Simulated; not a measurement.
## Ga3Ni2: competing structures

These are results of DFT PBE, scalar-relativistic, plane waves, PAW, not measurements. Settings: cutoff 420 eV, Γ-centred meshes spaced at most about 0.3 Å⁻¹, and about 0.25 Å⁻¹ or finer for metals (2π included), Gaussian smearing. No spin polarisation.

Energies over the elements count from the elements' standard structures at the same level, with no fitted energy shifts.

Temperature and zero-point effects are left out. Only the structures computed here compete, so a lower one can exist. A magnetic state wasn't ruled out in cells without spin, among them P-3m1.

Invented guesses and database cells were relaxed alike, and ends that match in structure were merged. ΔE counts from the first row. Coordination counts all near atoms (those within 1.25 times the shortest distance at each site; a plus sign parts nearer from farther groups; a slash parts the counts of unlike sites). The ends were matched against large subsets of the Crystallography Open Database and the Materials Project, so a missing match doesn't prove that a structure is unreported.

```tsv
#	reached from	type and space group	atoms	Å³/atom	coordination	ΔE (meV/atom)	gap on mesh (eV)	in databases
1	a cell as deposited in COD	P-3m1 (No. 164)	5	14.2	Ga 11/6+6, Ni 11	0	0.00	COD
2	random cell	P4/mmm (No. 123)	5	15.6	Ga 4+4/16, Ni 5+1	393	0.00	no match
3	random cell	P4/mmm (No. 123)	5	20.3	Ga 2/4, Ni 4/6	505	0.00	no match
4	random cell	Pm-3m (No. 221)	5	17.7	Ga 2, Ni 6/12+8	660	0.00	no match
```

The lowest: Space group P-3m1 (No. 164), trigonal, a = 4.077 Å, c = 4.917 Å. Ga on a site of symmetry -3m has 6 Ni at 2.45 Å and 6 Ga at 2.95 Å; around Ga on a site of symmetry 3m lie 5 Ni at 2.45–2.59 Å, 3 Ga at 2.73 Å and 3 Ga at 2.95 Å; around Ni lie 8 Ga at 2.45–2.59 Å and 3 Ni at 2.73 Å. Its energy over the elements is −0.41 eV/atom. It is a structure that the Crystallography Open Database (COD) lists.

```cif
data_structure
_symmetry_space_group_name_H-M 'P-3m1'
_symmetry_Int_Tables_number 164
_cell_length_a 4.0770
_cell_length_b 4.0770
_cell_length_c 4.9170
_cell_angle_alpha 90.000
_cell_angle_beta 90.000
_cell_angle_gamma 120.000
_cell_volume 70.78
loop_
_atom_site_label
_atom_site_type_symbol
_atom_site_symmetry_multiplicity
_atom_site_Wyckoff_symbol
_atom_site_fract_x
_atom_site_fract_y
_atom_site_fract_z
_atom_site_occupancy
Ga1 Ga 1 a 0.00000 0.00000 0.00000 1
Ga2 Ga 2 d 0.33333 0.66667 0.63968 1
Ni1 Ni 2 d 0.33333 0.66667 0.14115 1
```

The second: Space group P4/mmm (No. 123), tetragonal, a = 3.956 Å, c = 4.972 Å. Ga on a site of symmetry 4/mmm is surrounded by 8 Ni at 3.03 Å and 8 Ga at 3.18 Å; Ga on a site of symmetry mmm is surrounded by 4 Ni at 2.38 Å, 4 Ga at 2.80 Å and 4 Ga at 3.18 Å; around Ni lie 1 Ni at 2.31 Å, 4 Ga at 2.38 Å, 1 Ni at 2.66 Å and 4 Ga at 3.03 Å. Counting all near atoms, the first has Ga 11/6+6, Ni 11 and the second has Ga 4+4/16, Ni 5+1. Shaken at random and relaxed again, row 1 came back. Cells without such a test can be saddle points.

```cif
data_structure
_symmetry_space_group_name_H-M 'P 1'
_symmetry_Int_Tables_number 1
_cell_length_a 3.9565
_cell_length_b 3.9565
_cell_length_c 4.9720
_cell_angle_alpha 90.000
_cell_angle_beta 90.000
_cell_angle_gamma 90.000
_cell_volume 77.83
loop_
_atom_site_label
_atom_site_type_symbol
_atom_site_fract_x
_atom_site_fract_y
_atom_site_fract_z
_atom_site_occupancy
Ga1 Ga 0.50000 0.50000 0.50000 1
Ga2 Ga 0.50000 0.00000 0.00000 1
Ga3 Ga 0.00000 0.50000 0.00000 1
Ni1 Ni 0.00000 0.00000 0.26763 1
Ni2 Ni 0.00000 0.00000 0.73237 1
```

Some candidate types were left out of the draw beforehand, so a known form may be missing.
